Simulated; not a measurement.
Input and command of a calculation (plane waves; scalar-relativistic PAW potentials unless the input names others):

```yaml
crystal:
  lattice:
    - [7.7305034545, 0.0, 0.0]
    - [-3.8652517272, 6.6948123757, 0.0]
    - [0.0, 0.0, 5.2832868865]
  atoms:
    - { symbol: Ta, position: [0.3333333333, 0.6666666667, 0.0] }
    - { symbol: Ta, position: [0.6666666667, 0.3333333333, 0.5] }
    - { symbol: Ta, position: [0.6666666667, 0.3333333333, 0.0] }
    - { symbol: Ta, position: [0.3333333333, 0.6666666667, 0.5] }
    - { symbol: Ta, position: [0.2468400312, 0.0, 0.25] }
    - { symbol: Ta, position: [0.2468400312, 0.2468400312, 0.75] }
    - { symbol: Ta, position: [0.0, 0.2468400312, 0.25] }
    - { symbol: Ta, position: [0.7531599688, 0.0, 0.75] }
    - { symbol: Ta, position: [0.7531599688, 0.7531599688, 0.25] }
    - { symbol: Ta, position: [0.0, 0.7531599688, 0.75] }
    - { symbol: Ga, position: [0.6057447047, 0.0, 0.25] }
    - { symbol: Ga, position: [0.6057447047, 0.6057447047, 0.75] }
    - { symbol: Ga, position: [0.0, 0.6057447047, 0.25] }
    - { symbol: Ga, position: [0.3942552953, 0.0, 0.75] }
    - { symbol: Ga, position: [0.3942552953, 0.3942552953, 0.25] }
    - { symbol: Ga, position: [0.0, 0.3942552953, 0.75] }
basis:
  ecutwfc: 420
kpoints:
  mp_grid: { grid: [6, 6, 8] }
hamiltonian:
  xc: pbe
scf:
  occupations: { method: gaussian, width: 0.1 }
  max_iter: 5
output:
  forces: true
  eigenvalues: true
  stress: true
```

```bash
dft run input.yaml --threads 1 --pin off --max-ram 2560MiB --backend cpu --events-out ev --progress --plain --runs-dir out
```

Abridged log:
```
Basis set: ecut = 420 eV, 5339 PW (Γ), exchange–correlation on 108×108×72 points (8 copies of the dense FFT grid, shifted against one another)
Bands: 125, of which v1, the nominal top of the filled ones, is band 104 counted from 1 (103 counted from 0)
Symmetry: 24 space group operations
k-points: 35 of 288
SCF iter   1: F=—  HF=-122023.436959 eV  |F-HF|=—  |Δ(HF+E_count)|=         —  Δρ=4.53e-3  dr2=2.98e-1  ethr=1.77e-3  ⟨swp⟩=5.3  Hψ=16724  notcnv=0  defer=14
SCF iter   2: F=—  HF=-122023.418206 eV  |F-HF|=—  |Δ(HF+E_count)|=   1.88e-2  Δρ=2.67e-3  dr2=1.11e-1  ethr=1.43e-4  ⟨swp⟩=1.0  Hψ=5040  notcnv=0  defer=15
SCF iter   3: F=—  HF=-122023.405175 eV  |F-HF|=—  |Δ(HF+E_count)|=   1.30e-2  Δρ=6.62e-4  dr2=2.43e-3  ethr=5.32e-5  ⟨swp⟩=6.9  Hψ=24605  notcnv=0
SCF iter   4: F=—  HF=-122023.404808 eV  |F-HF|=—  |Δ(HF+E_count)|=   3.67e-4  Δρ=4.74e-4  dr2=5.67e-4  ethr=1.17e-6  ⟨swp⟩=4.4  Hψ=20166  notcnv=0
SCF iter   5: F=—  HF=-122023.404378 eV  |F-HF|=—  |Δ(HF+E_count)|=   4.30e-4  Δρ=9.73e-5  dr2=3.19e-5  ethr=2.73e-7  ⟨swp⟩=4.0  Hψ=15342  notcnv=0
```

Question: Find the fault.

Answer: The fault is too few SCF iterations (scf.max_iter: not typed → 5, the first being the value of the sound run). Setting it back cures it. The log, from which this was withheld above, says: «Error: did not converge after 5 iterations: dr2 = 3.19e-5 (threshold 1.00e-7), under the density mixer `msr1`, which `scf.mixing.algorithm: auto` chose by the deck's other keys (type `scf.mixing.algorithm: msr1` to keep it); raise `scf.max_iter`, which need not help a stalled SCF, or adjust the mixing (`scf.mixing`) or, under a smearing, its width (`scf.occupations.width` …» The run stopped without converging. A reference run on usual settings, whose relaxation ended at this geometry, converged, and the end of its own relaxation has pressure -0.02 GPa, largest force 0.005 eV/Å, no gap on the mesh.

It took 80 s on 1 thread of Arm Neoverse V1, with other jobs on the host, peak memory 1 GiB.